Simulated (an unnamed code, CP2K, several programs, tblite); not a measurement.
Energy against volume for BaZnAsF (P4/nmm) from a database structure, at fixed shape and fractional coordinates, computed by several methods (PBE and r2SCAN, where shown, with plane waves in the unnamed code); the cell shown is that of r2SCAN. With free coordinates or axes held, a curve is too stiff, and on another method's shape its minimum isn't the method's own volume. Space group P4/nmm (No. 129), tetragonal; conventional cell a = 4.235 Å, c = 9.557 Å, 21.42 Å³ an atom. Ba has 4 F at 2.63 Å and 4 As at 3.46 Å; Zn has 4 As at 2.58 Å; As has 4 Zn at 2.58 Å and 4 Ba at 3.46 Å; F has 4 Ba at 2.63 Å. No spin polarisation and no zero-point or thermal motion. Energies count from each curve's lowest point; fits are third-order Birch-Murnaghan.

```
Ba Zn As F
1.0
     4.23496    0.00000    0.00000
     0.00000    4.23496    0.00000
     0.00000    0.00000    9.55662
Ba Zn As F
2 2 2 2
Direct
  0.00000 0.50000 0.83653
  0.50000 0.00000 0.16347
  0.50000 0.50000 0.50000
  0.00000 0.00000 0.50000
  0.00000 0.50000 0.34545
  0.50000 0.00000 0.65455
  0.50000 0.50000 0.00000
  0.00000 0.00000 0.00000
```

light PBE (260 eV, its own mesh), on the shape of the cell shown:
```tsv
V (Å³/atom)	E (meV/atom)
19.711	62.45
20.568	53.81
21.425	13.30
22.282	32.13
23.139	0.00
23.996	9.18
```
The points scatter about a smooth fit, as a low cutoff and a light mesh can make them, so no fit is quoted.

**Question.** PBE, on the shape of its own relaxed cell, gives
```
V (Å³/atom)  E (meV/atom)
     20.600         15.56
     21.257          3.64
     21.915          0.00
     22.572          3.38
     23.230         12.66
```
What equilibrium volume and bulk modulus follow?

**Answer.** V₀ = 21.91 Å³ an atom and B₀ = 57 GPa.

**Question.** r2SCAN, on the shape of its own relaxed cell, gives
```
V (Å³/atom)  E (meV/atom)
     20.139         17.34
     20.782          4.11
     21.425          0.00
     22.067          3.63
     22.710         13.82
```
What equilibrium volume and bulk modulus follow?

**Answer.** V₀ = 21.43 Å³ an atom and B₀ = 64 GPa.

GFN2-xTB (tblite), on the shape of the cell shown, as a cluster of 32 atoms at the zone centre:
```csv
V (Å³/atom),E (meV/atom)
18.854,0.00
20.139,49.97
21.425,98.76
22.710,147.97
23.996,196.67
```
This method gives a far smaller gap than DFT in a full basis, or none.
The lowest point is an end point, so the minimum isn't bracketed.

PBE/SZV (CP2K), on the shape of the cell shown:

| V (Å³/atom) | E (meV/atom) |
| --- | --- |
| 18.854 | 316.07 |
| 20.139 | 160.38 |
| 21.425 | 65.98 |
| 22.710 | 16.47 |
| 23.996 | 0.00 |

The lowest point is an end point, so the minimum isn't bracketed.

The runs are scalar-relativistic, without spin-orbit coupling.

Wall-clock times, where recorded: PBE single point in the unnamed code (11 runs, 8 atoms), 1.1 to 8.5 s each on 2 threads; r2SCAN single point in the unnamed code (5 runs, 8 atoms), 15 to 16 s each on 2 threads. They ran on Arm Neoverse V1. Each time covers all that its run computed. The hosts were shared with other jobs. The unnamed code was a development build.
